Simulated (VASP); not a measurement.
# GaAs (Imm2) in VASP: single point with LDA

Aim: the single point of GaAs with LDA.

All numbers are computed with VASP 6.6.1; they aren't measurements. Logs are shortened: lines on timing, memory, paths and dates and some standing lists are left out, and cuts for length are marked.

### Step 1. The crystal as given

The structure is orthorhombic, space group Imm2 (No. 44). Conventional cell: a = 4.956 Å, b = 5.263 Å, c = 2.970 Å, α = 90.00°, β = 90.00°, γ = 90.00°. Ga (site symmetry mm2) has 4 As at 2.67 to 2.69 Å and 2 Ga at 2.97 Å as nearest neighbours. Around As (site symmetry mm2) lie 4 Ga at 2.67 to 2.69 Å and 2 As at 2.97 Å.

Measurements of this composition are mostly on another form, of space group No. 216.

### Step 2. Single point, LDA

INCAR reads:

```
  PREC = Accurate
  ENCUT = 520
  EDIFF = 1E-6
  ISMEAR = 0
  SIGMA = 0.1
  LREAL = False
  LASPH = True
  NELM = 100
  ALGO = Normal
  ISIF = 2
  LWAVE = False
  LCHARG = True
  LELF = True
  LVHAR = True
  NBANDS = 16
```

KPOINTS reads:

```
Automatic mesh
0
Gamma
  8 8 8
```

POSCAR reads:

```
GaAs
1.0
   -2.4780500000      2.6317040000      1.4848330000
    2.4780500000     -2.6317040000      1.4848330000
    2.4780500000      2.6317040000     -1.4848330000
Ga As
1 1
Direct
    0.6020630000      0.1020630000      0.5000000000
    0.9524160000      0.9524160000      0.0000000000
```

Potentials or basis: VASP PAW LDA potentials, release 64 (Ga_d, As).

Launch:

```sh
cat potpaw_LDA.64/Ga_d/POTCAR potpaw_LDA.64/As/POTCAR > POTCAR
mpirun -np 1 vasp_std > vasp.out
```

OUTCAR:

```text
PREC = Accurate
   ENCUT = 520
   EDIFF = 1E-6
   ISMEAR = 0
   LREAL = False
   LASPH = True
   NELM = 100
   ISIF = 2

 ion  position               nearest neighbor table
   1  0.602  0.102  0.500-   2 2.67   2 2.67   2 2.69   2 2.69
   2  0.952  0.952  0.000-   1 2.67   1 2.67   1 2.69   1 2.69

  LATTYP: Found a body centered orthorhombic cell.
 ALAT       =     2.9696660000
 B/A-ratio  =     1.6689082207
 C/A-ratio  =     1.7723905651

  Lattice vectors:

 A1 = (   2.4780500000,  -2.6317040000,   1.4848330000)
 A2 = (  -2.4780500000,  -2.6317040000,  -1.4848330000)
 A3 = (   2.4780500000,   2.6317040000,  -1.4848330000)

Analysis of symmetry for initial positions (statically):
=====================================================================
 Subroutine PRICEL returns:
 Original cell was already a primitive cell.

 Routine SETGRP: Setting up the symmetry group for a
 body centered orthorhombic supercell.

 Subroutine GETGRP returns: Found  4 space group operations
 (whereof  4 operations were pure point group operations)
 out of a pool of  8 trial point group operations.

The static configuration has the point symmetry C_2v.

Analysis of symmetry for dynamics (positions and initial velocities):
=====================================================================
 Subroutine PRICEL returns:
 Original cell was already a primitive cell.

 Routine SETGRP: Setting up the symmetry group for a
 body centered orthorhombic supercell.

 Subroutine GETGRP returns: Found  4 space group operations
 (whereof  4 operations were pure point group operations)
 out of a pool of  8 trial point group operations.

The dynamic configuration has the point symmetry C_2v.

 Subroutine INISYM returns: Found  4 space group operations
 (whereof  4 operations are pure point group operations),
 and found     1 'primitive' translations

----------------------------------------------------------------------------------------

                                     Primitive cell

  volume of cell :      38.7333

  direct lattice vectors                    reciprocal lattice vectors
    -2.478050000  2.631704000  1.484833000     0.000000000  0.189990972  0.336738206
     2.478050000 -2.631704000  1.484833000     0.201771554  0.000000000  0.336738206
     2.478050000  2.631704000 -1.484833000     0.201771554  0.189990972  0.000000000

  length of vectors
     3.907854499  3.907854499  3.907854499     0.386638317  0.392561306  0.277143157

  position of ions in fractional coordinates (direct lattice)
[... 76 lines left out ...]
   LASPH  =      T    aspherical Exc in radial PAW
   ENCUT  =  520.0 eV  38.22 Ry    6.18 a.u.   7.27  7.27  7.27*2*pi/ulx,y,z
   NELM   =    100;   NELMIN=  2; NELMDL= -5     # of ELM steps
   EDIFF  = 0.1E-05   stopping-criterion for ELM
   LREAL  =      F    real-space projection
   EDIFFG = 0.1E-04   stopping-criterion for IOM
   NSW    =      0    number of steps for IOM
   IBRION =     -1    ionic relax: 0-MD 1-quasi-New 2-CG
   NFREE  =      0    steps in history (QN), initial steepest desc. (CG)
   ISIF   =      2    stress and relaxation
   ISYM   =      2    0-nonsym 1-usesym 2-fastsym
   POTIM  = 0.5000    time-step for ionic-motion
   TEBEG  =    0.0;   TEEND  =   0.0 temperature during run
   PSTRESS=    0.0 pullay stress
   NELECT =      18.0000    total number of electrons
   NUPDOWN=      -1.0000    fix difference up-down
   EMIN   =  10.00;   EMAX   =-10.00  energy-range for DOS
   EFERMI =   0.00;   METHOD = LEGACY
   ISMEAR =     0;   SIGMA  =   0.10  broadening in eV -4-tet -1-fermi 0-gaus
   EFERMI_NEDOS =   21; number of points for ismear=-14 and -15
   IALGO  =     38    algorithm
   IMIX   =      4    mixing-type and parameters
     AMIX     =   0.40;   BMIX     =  1.00
     AMIX_MAG =   1.60;   BMIX_MAG =  1.00
  volume/ion in A,a.u.               =      19.37       130.69
  Fermi-wavevector in a.u.,A,eV,Ry     =   1.268053  2.396273 21.877605  1.607959
  Thomas-Fermi vector in A             =   2.401168
   LORBIT       =      0    0 simple, 1 ext, 2 COOP (PROOUT), +10 PAW based schemes
   GGA     = CA    functional components
   LHFCALC =     F    Hartree Fock is set to
   AEXX    =    0.0000 exact exchange contribution
   IVDW    =     0    specifies the selected vdW correction
   LEPSILON=     F    determine dielectric tensor
   LRPA    =     F    only Hartree local field effects (RPA)
 non-spin polarized calculation
 Gauss-broadening in eV      SIGMA  =   0.10
  energy-cutoff  :      520.00
  volume of cell :       38.73
 maximum number of plane-waves:      1081
 NGX is ok and might be reduce to    30
   NGX = 15   NGY = 15   NGZ = 15

 number of electron      18.0000009 magnetization

 Free energy of the ion-electron system (eV)
  ---------------------------------------------------
  ext. energy  EPLUGINS =         0.00000000
  ---------------------------------------------------
  free energy    TOTEN  =        -9.01783234 eV

  energy without entropy =       -9.01586649  energy(sigma->0) =       -9.01684942

 E-fermi :   5.4503     XC(G=0): -10.9354

 val. band max:        5.4256634354   @ k =   0.1250   0.2500   0.0000
 cond. band min:       5.4538137055   @ k =  -0.2500  -0.1250   0.1250
 fundamental gap:      0.0281502700
 Fermi energy:         5.4502534850

 k-point     1 :       0.0000    0.0000    0.0000
  band No.  band energies     occupation
      1      -9.6390      2.00000
      2      -9.4937      2.00000
      3      -9.4857      2.00000
      4      -9.4532      2.00000
      5      -9.4355      2.00000
      6      -7.9098      2.00000
[... 433 lines left out ...]
      3      -9.5058      2.00000
      4      -9.4474      2.00000
      5      -9.4349      2.00000
      6      -4.4902      2.00000
[... 8 lines left out ...]
     15      16.5371      0.00000
     16      17.8809      0.00000

 [... further k-points ...]
[... 5 lines left out ...]
  --------------------------------------------------------------------------------------
  -------------------------------------------------------------------------------------
  Total       -1.1548788     -1.4805345     -1.3676192      0.0000000      0.0000000      0.0000000
  in kB      -47.7707730    -61.2413016    -56.5706380      0.0000000      0.0000000      0.0000000
  external PRESSURE =     -55.1942375 kB  Pullay stress =       0.0000000 kB

 VOLUME and BASIS-vectors are now :
 -----------------------------------------------------------------------------
  energy-cutoff  :      520.00
  volume of cell :       38.73
      direct lattice vectors                 reciprocal lattice vectors
    -2.478050000  2.631704000  1.484833000     0.000000000  0.189990972  0.336738206
     2.478050000 -2.631704000  1.484833000     0.201771554  0.000000000  0.336738206
     2.478050000  2.631704000 -1.484833000     0.201771554  0.189990972  0.000000000

 POSITION                                       TOTAL-FORCE (eV/Angst)
 -----------------------------------------------------------------------------------
      0.00000      2.63170      0.30309        -0.000000     -0.000000      0.017053
      0.00000      0.00000      2.82836         0.000000      0.000000     -0.017053
 -----------------------------------------------------------------------------------
    total drift:                               -0.000000     -0.000000      0.000412

  FREE ENERGIE OF THE ION-ELECTRON SYSTEM (eV)
  ---------------------------------------------------
  free  energy   TOTEN  =        -9.0178323427 eV

  energy  without entropy=       -9.0158664901  energy(sigma->0) =       -9.01684942
```

stdout:

```text
POSCAR found type information on POSCAR GaAs
 POSCAR found :  2 types and       2 ions
 scaLAPACK will be used
 LDA part: xc-table for (Slater(with rela. corr.)+CA(PZ))
 , standard interpolation
 POSCAR, INCAR and KPOINTS ok, starting setup
 FFT: planning ... GRIDC
 FFT: planning ... GRID_SOFT
 FFT: planning ... GRID
 WAVECAR not read
 entering main loop
```

Wall time 24 s (1 thread of Intel Xeon 6975P-C (Granite Rapids), shared host); peak memory 0.19 GiB.

Results:

| Item | Value |
| --- | --- |
| Free energy | -9.0178 eV |
| Pressure | -5.5 GPa |
| Largest force | 0.017 eV/Å |
| Band gap on the k mesh | none (metal or under the smearing width) |

Forces in eV/Å, atoms in the order of the input:
```
Ga   0.000  0.000  0.017
As   0.000  0.000 -0.017
```

Levels at points of the mesh, in eV from the Fermi level:
| k point | band 5 | band 6 | band 7 | band 8 | band 9 | band 10 | band 11 | band 12 | band 13 | band 14 |
| --- | --- | --- | --- | --- | --- | --- | --- | --- | --- | --- |
| (0.00, 0.00, 0.00) | -14.89 | -13.36 | -3.08 | -2.22 | -1.87 | 4.09 | 4.29 | 7.59 | 8.55 | 9.16 |
| (0.50, 0.00, 0.00) | -14.86 | -9.81 | -6.16 | -1.92 | -1.26 | -0.81 | 2.20 | 3.41 | 4.92 | 9.74 |
| (0.00, 0.50, 0.00) | -14.85 | -9.68 | -5.68 | -2.69 | -1.99 | -1.86 | 3.41 | 4.28 | 6.98 | 9.19 |
| (0.50, 0.50, 0.00) | -14.88 | -11.89 | -8.59 | -0.29 | 2.03 | 2.78 | 2.96 | 4.11 | 8.12 | 9.25 |
| (0.50, 0.50, 0.50) | -14.87 | -10.65 | -5.91 | -5.58 | -5.30 | 2.86 | 6.26 | 10.65 | 11.02 | 12.85 |
